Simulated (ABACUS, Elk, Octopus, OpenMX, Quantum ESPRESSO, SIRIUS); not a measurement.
BAs: band gap by level of theory

It takes space group F-43m (No. 216, cubic). The conventional cell has a = 4.777 Å, b = 4.777 Å, c = 4.777 Å, α = 90.00°, β = 90.00°, γ = 90.00°. As (site symmetry -43m) has 4 B at 2.07 Å as nearest neighbours. Around B (site symmetry -43m) lie 4 As at 2.07 Å.

```csv
rung,level,program and potentials,cutoff (eV),k mesh,task,core time,chip,band gap (eV),miss (eV),notes
GGA,PBEsol,"Quantum ESPRESSO, GBRV 1.5 PBEsol",612,10 × 10 × 10,single point,12 s,Arm Neoverse V2,1.08,-0.94,4 valence electrons an atom on average; mesh may miss the edge
LDA,LDA,"SIRIUS, PseudoDojo 0.4.1 PBE standard (scalar relativistic)",1152,10 × 10 × 10,single point,-,Intel Xeon 6975P-C Granite Rapids,1.12,-0.90,potentials made for PBE; 9 valence electrons an atom on average
GGA,PBEsol,"SIRIUS, PseudoDojo 0.4.1 PBEsol standard (scalar relativistic)",1152,10 × 10 × 10,single point,-,Arm Neoverse V1,1.10,-0.92,9 valence electrons an atom on average
GGA,PBE,"ABACUS, PseudoDojo NC SR 0.4.1 PBE standard, plane waves",1143,10 × 10 × 10,single point,-,Intel Xeon Platinum 8259CL Skylake/Cascade Lake,(a),?,9 valence electrons an atom on average; mesh may miss the edge
GGA,PBEsol,"Elk, all-electron APW+lo",-,10 × 10 × 10,band structure,-,Arm Neoverse V2,(b),?,-
GGA,PBEsol,"Octopus, pseudodojo_pbesol (PseudoDojo 0.4, PBEsol)",-,10 × 10 × 10,single point,-,Intel Xeon 6975P-C Granite Rapids,1.10,-0.92,9 valence electrons an atom on average; mesh may miss the edge
GGA,PBE,"OpenMX, OpenMX 2013 PBE set, As7.0-s3p2d2f1, B7.0-s3p2d2, grid cutoff 500 Ry",-,11 × 11 × 11,band structure,-,AMD EPYC 9R45 Zen 5,1.23,-0.79,atomic basis; 9 valence electrons an atom on average; from the band path
```

Times are single runs on shared hosts, so they are rough; meshes, cutoffs and the tasks' sizes weigh on the time. All rows: no spin polarisation. Gaps are the least found on the k mesh or the band path, and a mesh can miss the band edges. The cell comes from a database and isn't always the measured one. Meshes differ between rows, which moves values too. All levels ran on this one cell, unrelaxed unless noted. Meshes are those of the run's cell of 2 atoms unless a note names another. Misses use the values as printed. Runs on faulty files, with rough fits or with known faults for this quantity aren't shown. No row holds spin-orbit coupling.

Measured: 2.02 eV at 300 K (arxiv:1911.04914). The runs are for a static lattice.

Question: Estimate the values left out from the other rows.

Answer: (a) 1.20 eV, miss -0.82; (b) 1.09 eV, miss -0.93.

The version of Quantum ESPRESSO was 7.5.
